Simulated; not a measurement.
# CuO: a faulty run and its cure

Someone meant to compute CuO with PBE, plane waves and PAW and wrote this input.

```yaml
crystal:
  lattice:
    - [5.4414703661, 0.0, 0.0]
    - [0.073836841, 5.4410518212, 0.0]
    - [0.0330615017, 0.0325881525, 9.7818673136]
  atoms:
    - { symbol: Cu, position: [0.5, 0.0, 0.5] }
    - { symbol: Cu, position: [0.0, 0.5, 0.0] }
    - { symbol: O, position: [0.00157603, 0.99832822, 0.2501129] }
    - { symbol: O, position: [0.99842397, 0.00167178, 0.7498871] }
basis:
  ecutwfc: 420
kpoints:
  mp_grid: { grid: [4, 4, 2] }
hamiltonian:
  xc: pbe
scf:
  occupations: { method: gaussian, width: 0.1 }
  max_iter: 54
output:
  forces: true
  stress: true
  eigenvalues: true
```

Command:

```bash
dft run input.yaml --threads 1 --pin off --max-ram 2560MiB --backend cpu --events-out ev --progress --plain --runs-dir out
```

From the log (HF is the Harris–Foulkes energy, dr2 the density residual in eV):

```text
Pseudopotential: Cu, paw, valence charge 19, recommended cutoff 420 eV (normal)
Pseudopotential: O, paw, valence charge 6, recommended cutoff 420 eV (normal)
Crystal: 4 atoms, lattice volume = 289.615 Å³
Basis set: ecut = 420 eV, 5641 PW (Γ), exchange–correlation on 80×80×144 points (8 copies of the dense FFT grid, shifted against one another)
Bands: 30, of which v1, the nominal top of the filled ones, is band 25 counted from 1 (24 counted from 0)
Symmetry: 2 space group operations
Space group: P-1 (ITA 2), of the structure as read, at distance tolerance 6.6e-5 Å
k-points: 20 of 32
Initial density: superposition of atomic densities, corrected by the library's trained network
SCF iter   1: HF=-14367.686256 eV  Δρ=1.48e-2  dr2=1.09e0
SCF iter   2: HF=-14367.595308 eV  Δρ=5.97e-3  dr2=4.44e-2
SCF iter   3: HF=-14367.623834 eV  Δρ=6.38e-3  dr2=7.71e-2
SCF iter   4: HF=-14367.635297 eV  Δρ=8.14e-3  dr2=6.77e-2
   ...
SCF iter  12: HF=-14367.630121 eV  Δρ=1.86e-5  dr2=4.28e-7
SCF iter  13: HF=-14367.630122 eV  Δρ=1.48e-5  dr2=2.27e-7
SCF iter  14: F=-14367.630122 eV  HF=-14367.630122 eV  Δρ=1.48e-6  dr2=3.80e-9
SCF 1 converged in 14 iterations: F = -14367.630122 eV  dr2 = 3.80e-9
SCF converged after 14 iterations
Free energy (F): -14367.630122 eV
E sigma→0 (E₀):  -14367.557262 eV
Entropy (-TS):   -0.145719 eV (-36.430 meV/atom)
Fermi energy:    -3.482331 eV
--- Forces (eV/Å), atoms counted from 1 ---
  atom   1  Cu     0.00000000     0.00000000     0.00000000
  atom   2  Cu     0.00000000     0.00000000     0.00000000
  atom   3  O     -0.00399144     0.00372464     0.00068572
  atom   4  O      0.00399144    -0.00372464    -0.00068572
--- Stress (GPa, compression-positive) ---
       -2.016608      -0.022813      -0.010219
       -0.022813      -2.011004      -0.011642
       -0.010219      -0.011642      -3.207419
  P = ⅓ Tr σ = -2.4117 GPa (-24.117 kbar)
```

Question: The run converged, but its numbers aren't those of the intended crystal and state. Why?

Answer: The fault is lattice vectors in bohr read as angstrom. Every length is 1.89 times too long, so the atoms are nearly free. The cure is the vectors in angstrom.

Fix (which also takes the mesh and iteration limit of the reference run):

```diff
 crystal:
   lattice:
-    - [5.4414703661, 0.0, 0.0]
-    - [0.073836841, 5.4410518212, 0.0]
-    - [0.0330615017, 0.0325881525, 9.7818673136]
+    - [2.8795009639, 0.0, 0.0]
+    - [0.039072758, 2.8792794796, 0.0]
+    - [0.0174953863, 0.0172449008, 5.1763391994]
 kpoints:
-  mp_grid: { grid: [4, 4, 2] }
+  mp_grid: { grid: [14, 14, 8] }
 scf:
-  max_iter: 54
```

Result of the mended run: a pressure of 5.81 GPa, no gap. The faulty run's energy lay 3.74 eV per atom higher.

Time of the mended run: 21 s on 1 thread of AMD EPYC 9B45 (Zen 5), on a shared host, peak memory 0.94 GiB.